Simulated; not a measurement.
Input file:

```yaml
crystal:
  lattice:
    - [7.3394829582, 0.0, 0.0]
    - [-3.6697414791, 6.3561786924, 0.0]
    - [0.0, 0.0, 21.5624883999]
  atoms:
    - { symbol: S, position: [0.1666666667, 0.3333333333, 0.3710146924] }
    - { symbol: S, position: [0.1666666667, 0.8333333333, 0.3710146924] }
    - { symbol: S, position: [0.6666666667, 0.3333333333, 0.3710146924] }
    - { symbol: S, position: [0.6666666667, 0.8333333333, 0.3710146924] }
    - { symbol: Sn, position: [0.0, 0.0, 0.4397324603] }
    - { symbol: Sn, position: [0.0, 0.5, 0.4397324603] }
    - { symbol: Sn, position: [0.5, 0.0, 0.4397324603] }
    - { symbol: Sn, position: [0.5, 0.5, 0.4397324603] }
    - { symbol: S, position: [0.3333333333, 0.1666666667, 0.5084549538] }
    - { symbol: S, position: [0.3333333333, 0.6666666667, 0.5084549538] }
    - { symbol: S, position: [0.8333333333, 0.1666666667, 0.5084549538] }
    - { symbol: S, position: [0.8333333333, 0.6666666667, 0.5084549538] }
    - { symbol: O, position: [0.3333333333, 0.1666666667, 0.6392376328] }
    - { symbol: H, position: [0.4565286315, 0.2278102659, 0.6673512711] }
    - { symbol: H, position: [0.2101380351, 0.1055230675, 0.6673512711] }
basis:
  ecutwfc: 420
kpoints:
  mp_grid: { grid: [3, 3, 1] }
hamiltonian:
  xc: pbe
  dispersion: d3bj
scf:
  occupations: { method: gaussian, width: 0.05 }
output:
  forces: true
  eigenvalues: true
  write_density: true
  write_potential: true
  elf: true
  volumetric_format: npy
relax:
  adjacent_minimum: "off"
  f_tol: 0.04
  max_steps: 100
  constraints: [{ sites: [0, 1, 2, 3] }]
efield:
  axis: 3
  dipole_correction: true
  ramp_width: 0.04
```

Command:
```bash
dft run input.yaml --threads 2 --pin off --max-ram 6144MiB --backend cpu --events-out ev --progress --plain --runs-dir out
```

Level of theory: DFT PBE+D3(BJ), scalar-relativistic, plane waves, PAW.

From the run's log, abridged:

```
Pseudopotentials: kind: paw
Pseudopotential: S, paw, valence charge 6, recommended cutoff 420 eV (normal)
Pseudopotential: Sn, paw, valence charge 14, recommended cutoff 420 eV (normal)
Pseudopotential: O, paw, valence charge 6, recommended cutoff 420 eV (normal)
Pseudopotential: H, paw, valence charge 1, recommended cutoff 420 eV (normal)
Functional definition: PBE
Crystal: 15 atoms, lattice volume = 1005.913 Å³
Basis set: ecut = 420 eV, 19693 PW (Γ), exchange–correlation on 100×100×300 points (8 copies of the dense FFT grid, shifted against one another)
Bands: 71, of which v1, the nominal top of the filled ones, is band 56 counted from 1 (55 counted from 0)
Symmetry: 1 space group operations
Space group: P1 (ITA 1), of the structure as read, at distance tolerance 1.0e-4 Å
k-points: 5 of 9 (time reversal used)
Initial density: superposition of atomic densities (neutral atoms: chi_scale 0, normalization atom), corrected by the library's trained network
Initial wavefunctions: pseudopotential atomic-orbital guess
Functional: x = pbe(κ = 0.804, μ = 0.21951497), c = pbe(β = 0.06672455)
SCF iter   1: F=—  HF=-31919.805623 eV  |F-HF|=—  |Δ(HF+E_count)|=         —  Δρ=9.62e-4  dr2=1.75e-2  ethr=1.77e-3  p=0.208 e·Å  D=3.75e-2 V/Å  ΔV_dip=-0.81 eV  dr2_dipole=8.93e-3  V_vac-E_F(+/−)=4.96/5.77 eV  ⟨swp⟩=9.0  Hψ=1737  notcnv=0  defer=4
efield: sawtooth ramp at fractional position 0.9992 (placed from the atoms, in the widest stretch of the axis that holds none; the zero of the levels goes with the place), width 0.0400; the density the first Hamiltonian is built on has a dipole p = 0.208 e·Å; the dipole correction subtracts the counter field D = 3.75e-2 V/Å, which shifts the + side's vacuum level by -0.81 eV against the − side's; the planar-averaged density in the ramp window peaks in size at 1.9e-5 e/Å³
SCF iter   2: F=—  HF=-31919.798752 eV  |F-HF|=—  |Δ(HF+E_count)|=   6.87e-3  Δρ=7.28e-4  dr2=2.65e-2  ethr=1.56e-5  p=0.335 e·Å  D=6.02e-2 V/Å  ΔV_dip=-1.30 eV  dr2_dipole=1.93e-3  V_vac-E_F(+/−)=4.67/5.96 eV  ⟨swp⟩=2.4  Hψ=704  notcnv=0  defer=55
SCF iter   3: F=—  HF=-31919.798392 eV  |F-HF|=—  |Δ(HF+E_count)|=   3.60e-4  Δρ=4.95e-4  dr2=1.33e-2  ethr=1.56e-5  p=0.312 e·Å  D=5.62e-2 V/Å  ΔV_dip=-1.21 eV  dr2_dipole=5.37e-3  V_vac-E_F(+/−)=4.69/5.90 eV  ⟨swp⟩=2.2  Hψ=427  notcnv=0  defer=55
SCF iter   4: F=—  HF=-31919.797481 eV  |F-HF|=—  |Δ(HF+E_count)|=   9.11e-4  Δρ=1.84e-4  dr2=6.28e-4  ethr=1.18e-5  p=0.356 e·Å  D=6.40e-2 V/Å  ΔV_dip=-1.38 eV  dr2_dipole=2.24e-4  V_vac-E_F(+/−)=4.58/5.96 eV  ⟨swp⟩=2.0  Hψ=371  notcnv=0  defer=54
SCF iter   5: F=—  HF=-31919.798045 eV  |F-HF|=—  |Δ(HF+E_count)|=   5.64e-4  Δρ=7.93e-5  dr2=5.23e-5  ethr=5.61e-7  p=0.373 e·Å  D=6.71e-2 V/Å  ΔV_dip=-1.45 eV  dr2_dipole=1.05e-5  V_vac-E_F(+/−)=4.54/5.99 eV  ⟨swp⟩=2.0  Hψ=479  notcnv=0  defer=53
SCF iter   6: F=—  HF=-31919.798178 eV  |F-HF|=—  |Δ(HF+E_count)|=   1.33e-4  Δρ=3.25e-5  dr2=1.12e-5  ethr=3.57e-8  p=0.378 e·Å  D=6.80e-2 V/Å  ΔV_dip=-1.47 eV  dr2_dipole=1.50e-7  V_vac-E_F(+/−)=4.53/5.99 eV  ⟨swp⟩=29.0  Hψ=4707  notcnv=0
SCF iter   7: F=-31919.798190 eV  HF=-31919.798191 eV  |F-HF|=6.43e-7  |Δ(HF+E_count)|=   1.24e-5  Δρ=8.30e-6  dr2=8.90e-7  ethr=1.00e-8  p=0.380 e·Å  D=6.83e-2 V/Å  ΔV_dip=-1.47 eV  dr2_dipole=4.15e-10  V_vac-E_F(+/−)=4.52/6.00 eV  ⟨swp⟩=17.2  Hψ=3435  notcnv=0
SCF 1 converged in 7 iterations: F = -31919.798190 eV  dr2 = 8.90e-7
relax step   1: F+E_penalty+E_count = -31919.79819012 eV  Δ(F+E_penalty+E_count) = +0.000e0 eV  max|allowed force component| = 1.368e0 eV/Å  Δτ_max = 0.0000 Å  (7 SCF iters, dr2 threshold 4.00e-5 eV, accepted)
Initial density: handed on by an earlier stage of this run
Initial wavefunctions: those handed on with the density
SCF iter   1: F=—  HF=-31919.907870 eV  |F-HF|=—  |Δ(HF+E_count)|=         —  Δρ=9.08e-3  dr2=2.66e-1  ethr=2.33e-4  p=0.380 e·Å  D=6.83e-2 V/Å  ΔV_dip=-1.47 eV  dr2_dipole=1.14e-3  V_vac-E_F(+/−)=4.54/6.02 eV  ⟨swp⟩=2.0  Hψ=1229  notcnv=0  defer=50
efield: sawtooth ramp at fractional position 0.9992 (handed on by an earlier solve), width 0.0400; the density the first Hamiltonian is built on has a dipole p = 0.380 e·Å; the dipole correction subtracts the counter field D = 6.83e-2 V/Å, which shifts the + side's vacuum level by -1.47 eV against the − side's; the planar-averaged density in the ramp window peaks in size at 2.6e-7 e/Å³
SCF iter   2: F=—  HF=-31919.865617 eV  |F-HF|=—  |Δ(HF+E_count)|=   4.23e-2  Δρ=4.21e-3  dr2=5.05e-2  ethr=2.33e-4  p=0.340 e·Å  D=6.12e-2 V/Å  ΔV_dip=-1.32 eV  dr2_dipole=3.55e-4  V_vac-E_F(+/−)=4.66/5.98 eV  ⟨swp⟩=2.0  Hψ=428  notcnv=0  defer=50
SCF iter   3: F=—  HF=-31919.874121 eV  |F-HF|=—  |Δ(HF+E_count)|=   8.50e-3  Δρ=1.43e-3  dr2=5.77e-2  ethr=4.50e-5  p=0.386 e·Å  D=6.95e-2 V/Å  ΔV_dip=-1.50 eV  dr2_dipole=9.01e-3  V_vac-E_F(+/−)=4.58/6.08 eV  ⟨swp⟩=2.8  Hψ=606  notcnv=0  defer=55
SCF iter   4: F=—  HF=-31919.867748 eV  |F-HF|=—  |Δ(HF+E_count)|=   6.37e-3  Δρ=6.21e-4  dr2=1.64e-2  ethr=4.50e-5  p=0.332 e·Å  D=5.97e-2 V/Å  ΔV_dip=-1.29 eV  dr2_dipole=4.12e-3  V_vac-E_F(+/−)=4.67/5.96 eV  ⟨swp⟩=2.2  Hψ=456  notcnv=0  defer=55
SCF iter   5: F=—  HF=-31919.865425 eV  |F-HF|=—  |Δ(HF+E_count)|=   2.32e-3  Δρ=2.07e-4  dr2=3.69e-4  ethr=1.46e-5  p=0.357 e·Å  D=6.43e-2 V/Å  ΔV_dip=-1.39 eV  dr2_dipole=5.73e-5  V_vac-E_F(+/−)=4.61/6.00 eV  ⟨swp⟩=2.0  Hψ=496  notcnv=0  defer=55
SCF iter   6: F=-31919.865426 eV  HF=-31919.865447 eV  |F-HF|=2.13e-5  |Δ(HF+E_count)|=   2.29e-5  Δρ=5.52e-5  dr2=3.55e-5  ethr=8.93e-8  p=0.363 e·Å  D=6.53e-2 V/Å  ΔV_dip=-1.41 eV  dr2_dipole=5.99e-7  V_vac-E_F(+/−)=4.60/6.00 eV  ⟨swp⟩=24.2  Hψ=4094  notcnv=0
SCF 2 converged in 6 iterations: F = -31919.865426 eV  dr2 = 3.55e-5
relax step   2: F+E_penalty+E_count = -31919.86542604 eV  Δ(F+E_penalty+E_count) = -6.724e-2 eV  max|allowed force component| = 4.076e-1 eV/Å  Δτ_max = 0.1943 Å  (6 SCF iters, dr2 threshold 1.00e-4 eV, accepted)
SCF iter   1: F=—  HF=-31919.931628 eV  |F-HF|=—  |Δ(HF+E_count)|=         —  Δρ=9.07e-3  dr2=2.61e-1  ethr=2.43e-3  p=0.363 e·Å  D=6.53e-2 V/Å  ΔV_dip=-1.41 eV  dr2_dipole=2.44e-4  V_vac-E_F(+/−)=4.58/5.99 eV  ⟨swp⟩=5.0  Hψ=834  notcnv=0  defer=33
efield: sawtooth ramp at fractional position 0.9992 (handed on by an earlier solve), width 0.0400; the density the first Hamiltonian is built on has a dipole p = 0.363 e·Å; the dipole correction subtracts the counter field D = 6.53e-2 V/Å, which shifts the + side's vacuum level by -1.41 eV against the − side's; the planar-averaged density in the ramp window peaks in size at 1.3e-7 e/Å³
SCF iter   2: F=—  HF=-31919.894210 eV  |F-HF|=—  |Δ(HF+E_count)|=   3.74e-2  Δρ=4.29e-3  dr2=4.88e-2  ethr=2.33e-4  p=0.342 e·Å  D=6.15e-2 V/Å  ΔV_dip=-1.33 eV  dr2_dipole=6.88e-7  V_vac-E_F(+/−)=4.67/6.00 eV  ⟨swp⟩=2.0  Hψ=553  notcnv=0  defer=55
   ...
SCF iter   2: F=—  HF=-31919.901440 eV  |F-HF|=—  |Δ(HF+E_count)|=   1.26e-2  Δρ=2.65e-3  dr2=1.78e-2  ethr=8.33e-5  p=0.350 e·Å  D=6.30e-2 V/Å  ΔV_dip=-1.36 eV  dr2_dipole=1.59e-6  V_vac-E_F(+/−)=4.63/5.99 eV  ⟨swp⟩=2.0  Hψ=538  notcnv=0  defer=39
SCF iter   3: F=—  HF=-31919.901972 eV  |F-HF|=—  |Δ(HF+E_count)|=   5.31e-4  Δρ=2.57e-4  dr2=6.21e-4  ethr=1.59e-5  p=0.354 e·Å  D=6.36e-2 V/Å  ΔV_dip=-1.37 eV  dr2_dipole=1.22e-4  V_vac-E_F(+/−)=4.61/5.99 eV  ⟨swp⟩=2.0  Hψ=439  notcnv=0  defer=39
SCF iter   4: F=—  HF=-31919.902427 eV  |F-HF|=—  |Δ(HF+E_count)|=   4.55e-4  Δρ=2.24e-4  dr2=3.46e-3  ethr=5.54e-7  p=0.372 e·Å  D=6.70e-2 V/Å  ΔV_dip=-1.44 eV  dr2_dipole=7.43e-4  V_vac-E_F(+/−)=4.57/6.01 eV  ⟨swp⟩=2.8  Hψ=489  notcnv=0  defer=39
SCF iter   5: F=—  HF=-31919.901954 eV  |F-HF|=—  |Δ(HF+E_count)|=   4.72e-4  Δρ=5.87e-5  dr2=1.16e-4  ethr=5.54e-7  p=0.361 e·Å  D=6.50e-2 V/Å  ΔV_dip=-1.40 eV  dr2_dipole=1.44e-5  V_vac-E_F(+/−)=4.59/5.99 eV  ⟨swp⟩=2.0  Hψ=411  notcnv=0  defer=39
SCF iter   6: F=—  HF=-31919.901935 eV  |F-HF|=—  |Δ(HF+E_count)|=   1.95e-5  Δρ=1.75e-5  dr2=3.37e-6  ethr=1.04e-7  p=0.363 e·Å  D=6.53e-2 V/Å  ΔV_dip=-1.41 eV  dr2_dipole=3.07e-8  V_vac-E_F(+/−)=4.58/5.99 eV  ⟨swp⟩=2.0  Hψ=390  notcnv=0  defer=39
SCF iter   7: F=—  HF=-31919.901736 eV  |F-HF|=—  |Δ(HF+E_count)|=   1.99e-4  Δρ=5.77e-6  dr2=6.48e-7  ethr=3.01e-9  p=0.363 e·Å  D=6.53e-2 V/Å  ΔV_dip=-1.41 eV  dr2_dipole=9.30e-10  V_vac-E_F(+/−)=4.58/5.99 eV  ⟨swp⟩=2.8  Hψ=516  notcnv=0  defer=39
SCF iter   8: F=-31919.901736 eV  HF=-31919.901736 eV  |F-HF|=1.63e-8  |Δ(HF+E_count)|=   1.01e-7  Δρ=1.82e-6  dr2=2.01e-8  ethr=8.93e-11  p=0.363 e·Å  D=6.53e-2 V/Å  ΔV_dip=-1.41 eV  dr2_dipole=5.06e-12  V_vac-E_F(+/−)=4.58/5.99 eV  ⟨swp⟩=21.0  Hψ=3719  notcnv=0
SCF iter   9: F=-31919.901736 eV  HF=-31919.901736 eV  |F-HF|=1.75e-9  |Δ(HF+E_count)|=   2.01e-8  Δρ=6.81e-7  dr2=2.37e-9  ethr=1.79e-11  p=0.363 e·Å  D=6.53e-2 V/Å  ΔV_dip=-1.41 eV  dr2_dipole=4.63e-11  V_vac-E_F(+/−)=4.58/5.99 eV  ⟨swp⟩=11.0  Hψ=2393  notcnv=0
SCF iter  10: F=-31919.901736 eV  HF=-31919.901736 eV  |F-HF|=3.93e-10  |Δ(HF+E_count)|=   2.51e-9  Δρ=2.52e-7  dr2=6.77e-10  ethr=2.12e-12  p=0.363 e·Å  D=6.53e-2 V/Å  ΔV_dip=-1.41 eV  dr2_dipole=4.63e-12  V_vac-E_F(+/−)=4.58/5.99 eV  ⟨swp⟩=8.0  Hψ=2217  notcnv=0
SCF 5 converged in 10 iterations: F = -31919.901736 eV  dr2 = 6.77e-10
relax step   5: F+E_penalty+E_count = -31919.90173563 eV  Δ(F+E_penalty+E_count) = -2.808e-3 eV  max|allowed force component| = 2.001e-2 eV/Å  Δτ_max = 0.1177 Å  (10 SCF iters, accepted)
SCF iter   1: F=—  HF=-31919.903964 eV  |F-HF|=—  |Δ(HF+E_count)|=         —  Δρ=2.18e-3  dr2=1.45e-2  ethr=1.24e-4  p=0.363 e·Å  D=6.53e-2 V/Å  ΔV_dip=-1.41 eV  dr2_dipole=3.00e-5  V_vac-E_F(+/−)=4.58/5.99 eV  ⟨swp⟩=3.0  Hψ=681  notcnv=0  defer=49
efield: sawtooth ramp at fractional position 0.9992 (handed on by an earlier solve), width 0.0400; the density the first Hamiltonian is built on has a dipole p = 0.363 e·Å; the dipole correction subtracts the counter field D = 6.53e-2 V/Å, which shifts the + side's vacuum level by -1.41 eV against the − side's; the planar-averaged density in the ramp window peaks in size at 3.3e-7 e/Å³
SCF iter   2: F=—  HF=-31919.902063 eV  |F-HF|=—  |Δ(HF+E_count)|=   1.90e-3  Δρ=1.03e-3  dr2=2.64e-3  ethr=1.30e-5  p=0.356 e·Å  D=6.40e-2 V/Å  ΔV_dip=-1.38 eV  dr2_dipole=4.24e-6  V_vac-E_F(+/−)=4.61/5.99 eV  ⟨swp⟩=2.0  Hψ=495  notcnv=0  defer=49
SCF iter   3: F=—  HF=-31919.902334 eV  |F-HF|=—  |Δ(HF+E_count)|=   2.71e-4  Δρ=2.31e-4  dr2=6.61e-4  ethr=2.36e-6  p=0.364 e·Å  D=6.54e-2 V/Å  ΔV_dip=-1.41 eV  dr2_dipole=7.01e-5  V_vac-E_F(+/−)=4.59/6.00 eV  ⟨swp⟩=2.0  Hψ=469  notcnv=0  defer=49
SCF iter   4: F=—  HF=-31919.902271 eV  |F-HF|=—  |Δ(HF+E_count)|=   6.36e-5  Δρ=9.41e-5  dr2=2.98e-4  ethr=5.90e-7  p=0.357 e·Å  D=6.43e-2 V/Å  ΔV_dip=-1.39 eV  dr2_dipole=7.90e-5  V_vac-E_F(+/−)=4.60/5.99 eV  ⟨swp⟩=2.8  Hψ=484  notcnv=0  defer=49
SCF iter   5: F=—  HF=-31919.902237 eV  |F-HF|=—  |Δ(HF+E_count)|=   3.40e-5  Δρ=5.31e-5  dr2=3.01e-5  ethr=2.66e-7  p=0.362 e·Å  D=6.51e-2 V/Å  ΔV_dip=-1.40 eV  dr2_dipole=6.03e-7  V_vac-E_F(+/−)=4.59/5.99 eV  ⟨swp⟩=2.0  Hψ=383  notcnv=0  defer=49
SCF iter   6: F=—  HF=-31919.902071 eV  |F-HF|=—  |Δ(HF+E_count)|=   1.66e-4  Δρ=1.55e-5  dr2=2.06e-6  ethr=2.69e-8  p=0.362 e·Å  D=6.51e-2 V/Å  ΔV_dip=-1.40 eV  dr2_dipole=2.09e-8  V_vac-E_F(+/−)=4.59/5.99 eV  ⟨swp⟩=2.4  Hψ=471  notcnv=0  defer=49
SCF iter   7: F=—  HF=-31919.902071 eV  |F-HF|=—  |Δ(HF+E_count)|=   6.04e-8  Δρ=4.18e-6  dr2=2.11e-7  ethr=1.84e-9  p=0.362 e·Å  D=6.52e-2 V/Å  ΔV_dip=-1.41 eV  dr2_dipole=5.51e-9  V_vac-E_F(+/−)=4.59/5.99 eV  ⟨swp⟩=3.0  Hψ=497  notcnv=0  defer=49
SCF iter   8: F=-31919.902071 eV  HF=-31919.902071 eV  |F-HF|=8.77e-10  |Δ(HF+E_count)|=   1.56e-8  Δρ=1.30e-6  dr2=1.06e-8  ethr=8.93e-11  p=0.362 e·Å  D=6.52e-2 V/Å  ΔV_dip=-1.41 eV  dr2_dipole=3.24e-11  V_vac-E_F(+/−)=4.59/5.99 eV  ⟨swp⟩=19.2  Hψ=2990  notcnv=0
SCF 6 converged in 8 iterations: F = -31919.902071 eV  dr2 = 1.06e-8
relax step   6: F+E_penalty+E_count = -31919.90207109 eV  Δ(F+E_penalty+E_count) = -3.355e-4 eV  max|allowed force component| = 1.391e-2 eV/Å  Δτ_max = 0.0497 Å  (8 SCF iters, accepted)
WARN: The output density's exchange-correlation potential varies sharply where the density is thin. Do not read a vacuum level from v_tot or v_xc, or from such a field of the output density. On a cell that repeats whose density bears no net charge and no dipole along the vacuum's axis use v_es (v_loc + v_h of the components); under efield.dipole_correction with no amplitude use v_es + v_field, which holds any external_charges[].barrier, or the levels of the report's work_function block, which leave it out; under a non-zero efield.amplitude the vacuum is tilted and has no level; on a cell that repeats and bears such a dipole with no correction it is tilted too, and efield.dipole_correction wi ...
SCF converged after 8 iterations
Free energy (F): -31919.902071 eV
Harris-Foulkes:  -31919.902071 eV  (|F-HF|=8.77e-10)
Internal energy: -31919.902071 eV  (E = F + TS)
E sigma→0 (E₀):  -31919.902071 eV
Fermi energy:    -1.837423 eV
Dipole field:    D = 0.065171 V/Å  (p = 0.362290 e·Å, saw-weighted, corrected)
Work function:   Φ+ = 4.5858 eV   Φ− = 5.9910 eV
Levels:          The Fermi level and band energies are counted from a zero that moves with the ramp; work functions are not
--- Per-component energies (eV) ---
  E_band       = -1486.201952
  E_kinetic    = 1801.864172
  E_local      = -55531.112638  (includes V_loc(G=0)·N_el)
  E_nonlocal   = 159.377576
  E_hartree    = 27400.057921
  E_xc         = -2387.968687
  E_vxc        = -1188.643429  (∫ρ·V_xc dr)
  E_paw        = -21532.740922  (= ΣΔE_a)
  E_vpaw       = -1537.687575  (= ΣTr[D̂ρ^β])
  E_aug_tail   = -0.000053  (compensation charges beyond the density's cutoff)
  E_efield     = 0.011805  (sawtooth field / dipole correction)
  E_vefield    = 9.887383  (∫n·V_field dr)
  E_ewald      = 18173.448170
  E_disp       = -2.839416  (pairwise vdW)
  E_smearing   =  0.000000  (= −TS)
--- Forces (eV/Å), atoms counted from 1 ---
  atom   1  S     -0.02071712     0.01095904    -0.01419481
  atom   2  S     -0.00085731    -0.02341629    -0.01429720
  atom   3  S      0.02050612     0.01182669    -0.00218703
  atom   4  S      0.00068183     0.00040172     0.03423765
  atom   5  Sn     0.00068106     0.00037146     0.00491604
  atom   6  Sn     0.00134892     0.00080123    -0.01390941
  atom   7  Sn    -0.00037669    -0.00135925     0.00368992
  atom   8  Sn    -0.00134696     0.00036866     0.00367999
  atom   9  S     -0.00024684    -0.00014352    -0.00165964
  atom  10  S      0.00236786     0.00136686    -0.00031568
  atom  11  S      0.00001930    -0.00282206    -0.00114452
  atom  12  S     -0.00243412     0.00142738    -0.00112866
  atom  13  O      0.00119009     0.00076686    -0.00552478
  atom  14  H     -0.00234137    -0.00137255     0.00463566
  atom  15  H      0.00152821     0.00081718     0.00314579
--- Band table (eV; the first three rows and the last of 5) ---
  k-point 0: bands = ["-23.4658", "-23.4649", "-23.4606", "-23.3918", "-23.3916", "-23.3647", "-23.3643", "-23.3616", "-23.3585", "-23.3582", "-23.3571", "-23.3502", "-23.3258", "-23.3256", "-23.3005", "-23.2980", "-23.2970", "-23.2940", "-23.2931", "-23.2920", "-21.9105", "-16.0148", "-14.2810", "-14.1959", "-14.1938", "-14.1864", "-13.6500", "-13.6484", "-13.6395", "-9.7228", "-9.2884", "-9.2873", "-9.2873", "-7.5143", "-6.9062", "-6.9050", "-6.9039", "-5.9602", "-4.8264", "-4.8263", "-4.8261", "-4.6354", "-4.6315", "-4.5978", "-3.8465", "-3.4572", "-3.1306", "-3.1268", "-3.0901", "-3.0899", "-3.0856", "-2.8796", "-2.8758", "-2.8756", "-2.7133", "-2.7129", "-1.0534", "-1.0451", "-1.0411",  ...
  k-point 1: bands = ["-23.4454", "-23.4445", "-23.4401", "-23.4073", "-23.3776", "-23.3749", "-23.3730", "-23.3599", "-23.3559", "-23.3522", "-23.3499", "-23.3409", "-23.3337", "-23.3245", "-23.3157", "-23.3135", "-23.3088", "-23.3078", "-23.2981", "-23.2938", "-21.9104", "-15.7155", "-14.9076", "-14.2809", "-14.2772", "-14.0718", "-13.6727", "-13.5566", "-13.5503", "-9.7230", "-9.1525", "-9.1523", "-8.5335", "-7.6340", "-6.5639", "-6.5611", "-6.2889", "-5.9618", "-5.5577", "-5.5448", "-4.8071", "-4.7960", "-4.6963", "-4.6180", "-4.5177", "-3.8501", "-3.7353", "-3.6809", "-3.4563", "-3.4527", "-3.3263", "-3.1284", "-2.9795", "-2.9510", "-2.7784", "-2.6244", "-0.5373", "-0.1898", "-0.1867",  ...
  k-point 2: bands = ["-23.4458", "-23.4448", "-23.4394", "-23.4070", "-23.3778", "-23.3757", "-23.3726", "-23.3595", "-23.3562", "-23.3526", "-23.3494", "-23.3406", "-23.3336", "-23.3249", "-23.3154", "-23.3127", "-23.3089", "-23.3085", "-23.2998", "-23.2923", "-21.9104", "-15.7155", "-14.9076", "-14.2824", "-14.2758", "-14.0719", "-13.6727", "-13.5582", "-13.5486", "-9.7232", "-9.1534", "-9.1517", "-8.5332", "-7.6339", "-6.5650", "-6.5598", "-6.2892", "-5.9615", "-5.5587", "-5.5439", "-4.8085", "-4.7945", "-4.6962", "-4.6175", "-4.5178", "-3.8495", "-3.7350", "-3.6822", "-3.4542", "-3.4523", "-3.3281", "-3.1272", "-2.9830", "-2.9486", "-2.7784", "-2.6242", "-0.5378", "-0.1916", "-0.1842",  ...
  k-point 4: bands = ["-23.4454", "-23.4445", "-23.4401", "-23.4073", "-23.3776", "-23.3749", "-23.3730", "-23.3599", "-23.3559", "-23.3522", "-23.3499", "-23.3409", "-23.3337", "-23.3245", "-23.3157", "-23.3135", "-23.3088", "-23.3077", "-23.2981", "-23.2938", "-21.9104", "-15.7155", "-14.9076", "-14.2809", "-14.2772", "-14.0718", "-13.6727", "-13.5566", "-13.5503", "-9.7230", "-9.1525", "-9.1523", "-8.5335", "-7.6340", "-6.5639", "-6.5611", "-6.2889", "-5.9618", "-5.5577", "-5.5447", "-4.8071", "-4.7960", "-4.6963", "-4.6180", "-4.5177", "-3.8500", "-3.7353", "-3.6809", "-3.4563", "-3.4527", "-3.3264", "-3.1284", "-2.9795", "-2.9510", "-2.7784", "-2.6244", "-0.5373", "-0.1898", "-0.1867",  ...
--- Relaxed structure (6 steps of the walk, 6 accepted, 0 SCFs on fresh bases) ---
  F+E_penalty+E_count = -31919.90207109 eV   max|allowed force component| = 1.391e-2 eV/Å
  atoms:
    - { symbol: S, position: [0.16666666, 0.33333333, 0.37101469] }
    - { symbol: S, position: [0.16666666, 0.83333333, 0.37101469] }
    - { symbol: S, position: [0.66666666, 0.33333333, 0.37101469] }
    - { symbol: S, position: [0.66666666, 0.83333333, 0.37101469] }
    - { symbol: Sn, position: [0.00047282, 0.00023603, 0.43968145] }
    - { symbol: Sn, position: [6.59413217e-5, 0.50003333, 0.43974992] }
    - { symbol: Sn, position: [0.49972979, 0.00017181, 0.43976454] }
    - { symbol: Sn, position: [0.49973026, 0.49955814, 0.43976527] }
    - { symbol: S, position: [0.33333062, 0.16666531, 0.50834527] }
    - { symbol: S, position: [0.33330579, 0.66665338, 0.50850648] }
    - { symbol: S, position: [0.83340081, 0.16669861, 0.50852070] }
    - { symbol: S, position: [0.83340127, 0.66670269, 0.50852047] }
    - { symbol: O, position: [0.33454799, 0.16730379, 0.66764219] }
    - { symbol: H, position: [0.45402604, 0.22661650, 0.69557555] }
    - { symbol: H, position: [0.21280880, 0.10678187, 0.69471523] }
```

The relaxation met its thresholds.

It took 2.9 min on 2 threads of Arm Neoverse V1, with other jobs on the host, peak memory 1.3 GiB.